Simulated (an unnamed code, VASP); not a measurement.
One calculation of Li, two programs

The input INCAR:

```
PREC = Accurate
ENCUT = 520
EDIFF = 1E-8
ISMEAR = -1
SIGMA = 0.05
LREAL = F
LASPH = T
NELM = 100
ALGO = Normal
ISIF = 2
LWAVE = F
LCHARG = F
GGA = PE
LEFG = T
NBANDS = 8
```

KPOINTS

```
Automatic mesh
0
Gamma
  16 16 16
```

POSCAR

```
Li
1.0
    0.0000000000      2.2201991724      2.2201991724
    2.2201991724      0.0000000000      2.2201991724
    2.2201991724      2.2201991724      0.0000000000
Li
1
Direct
    0.0000000000      0.0000000000      0.0000000000
```

Input for the unnamed code:

```yaml
crystal:
  lattice:
    - [0.0, 2.2201991724, 2.2201991724]
    - [2.2201991724, 0.0, 2.2201991724]
    - [2.2201991724, 2.2201991724, 0.0]
  atoms:
    - { symbol: Li, position: [0.0, 0.0, 0.0] }
kpoints:
  mp_grid: { grid: [16, 16, 16] }
scf:
  occupations: { method: fermi_dirac, width: 0.05 }
hamiltonian:
  xc: pbe
  pseudopotentials: { kind: paw }
output:
  forces: true
  stress: true
  eigenvalues: true
  efg: { contact_densities: true }
  write_density: true
  write_potential: true
  elf: true
  volumetric_format: npy
```

Change from the starting cell: volume scaled by 1.025, PAW files.

Alike in both runs: task electric field gradients; functional PBE; k mesh 16 × 16 × 16; occupations fermi-dirac, width 0.05 eV; no spin polarisation.

```csv
,VASP,unnamed code
version,VASP 6.6.1,unnamed code
potentials or method,"VASP PAW PBE potentials, release 64 (Li_sv)","PAW with the unnamed code's default frozen-core files, scalar-relativistic"
plane-wave cutoff (eV),520,420
valence electrons in the cell,3,3
```

|  | VASP | unnamed code | unnamed code less VASP |
| --- | --- | --- | --- |
| Vzz of the field gradient on the site that differs most (V/Å²) | 0.0 | 0.0 | -0.01 |

The functional is the same, so the differences come from potentials, cutoffs and numerics.

Time and hardware:

- unnamed code: 1.6 s of wall time on 1 thread of an AMD EPYC 7B13 (Zen 3), started by `dft run input.yaml --threads 1 --pin off --max-ram 2048MiB --backend cpu --events-out ev --progress --plain --runs-dir out`.

Each time is that of a single run on a shared host, so it is rough. A time includes anything else that the run computed. The unnamed code was a development build. These times show the scale of the cost.
